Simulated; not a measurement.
## KAuI4O12, one structure, two calculations

Cell: a computed structure from the Materials Project (it need not be an observed phase), taken as it stands.

Space group C2 (No. 5); a = 13.7327, b = 5.6873, c = 8.5149 Å, β = 108.99°.

| site | Wyckoff | site symmetry | x | y | z |
| --- | --- | --- | --- | --- | --- |
| K | 2a | 2 | 0.5000 | 0.4881 | 0.0000 |
| Au | 2b | 2 | 0.5000 | 0.2974 | 0.5000 |
| I3 | 4c | 1 | 0.6501 | 0.9914 | 0.3407 |
| I5 | 4c | 1 | 0.6810 | 0.0483 | 0.8343 |
| O7 | 4c | 1 | 0.6501 | 0.8358 | 0.5279 |
| O9 | 4c | 1 | 0.5239 | 0.9168 | 0.1963 |
| O11 | 4c | 1 | 0.6168 | 0.2993 | 0.4030 |
| O13 | 4c | 1 | 0.8021 | 0.1403 | 0.8093 |
| O15 | 4c | 1 | 0.6976 | 0.1753 | 0.0388 |
| O17 | 4c | 1 | 0.6024 | 0.3174 | 0.7301 |

One atom of each set is listed; the run and its k-mesh use a cell of 18 atoms with edges of 7.43, 7.43, 8.51 Å.

First run. All values are calculated (DFT, PBE, plane waves and PAW, scalar-relativistic, 420 eV cutoff, Γ-centred 5×5×3 k-points, Fermi–Dirac smearing 0.02 eV), not measured.

```
site  V_zz (10²¹ V/m²)     η
   K             -1.25  0.73
  Au             -2.32  0.56
  I3             -51.5  0.40
  I5             -48.6  0.22
  O7             14.64  0.24
  O9             15.34  0.12
 O11            -13.38  0.99
 O13             14.89  0.26
 O15             14.22  0.11
 O17            -15.11  0.81
```

Second run. The same atoms and settings, except that the functional is r2SCAN and the cutoff is 500 eV.

Task: What does the second run give?

Result: 

| site | V_zz | η | change of V_zz |
| --- | --- | --- | --- |
| K | -1.32 | 0.71 | -0.07 |
| Au | 7.59 | 0.28 | – |
| I3 | -54.8 | 0.42 | -3.31 |
| I5 | -51.9 | 0.25 | -3.26 |
| O7 | 15.42 | 0.23 | +0.78 |
| O9 | 16.16 | 0.11 | +0.82 |
| O11 | -13.82 | 0.99 | -0.44 |
| O13 | 15.65 | 0.25 | +0.76 |
| O15 | 15.00 | 0.10 | +0.78 |
| O17 | -15.59 | 0.81 | -0.48 |

The largest change of V_zz along a kept axis is on I3, from -51.5 to -54.8. The whole tensor moves most on Au, by 5.77 along its most changed direction. In per cent, |V_zz| changes by +5 on K, +6 to +7 on I, +3 to +6 on O (all sites that start above 0.5, bar those whose gradient vanishes or changes sign or whose main axis turns by over 40°). On Au the largest principal value lies along another axis in the second run, so the two V_zz can't be compared directly.

Spin–orbit coupling is left out, which by the program's warning shifts gradients at and beside heavy atoms such as Au by some per cent, and by up to a factor of two.
For the first run: The largest force is 0.3 eV/Å, so the atoms aren't at the calculated equilibrium and relaxing them would move these values.
For the second run: At this cell the principal stresses reach 5 GPa in size with r2SCAN, which can matter for small gradients. The largest force is 1.0 eV/Å, so the atoms aren't at the calculated equilibrium and relaxing them would move these values. With these PAW files V_zz is typically within 2 to 3 % of all-electron values, but misses above 10 % occur on Au, I.

Timing: of two timed runs behind this (inputs of 18 atoms), the shorter took 2.6 min of wall time and the longer 4.9 min, on one thread of Arm Neoverse V1. Launch command: `dft run input.yaml --threads 1 --pin off --max-ram 2560MiB --backend cpu --events-out ev --progress --plain --runs-dir out`. The hosts were shared, and the program was a development build.
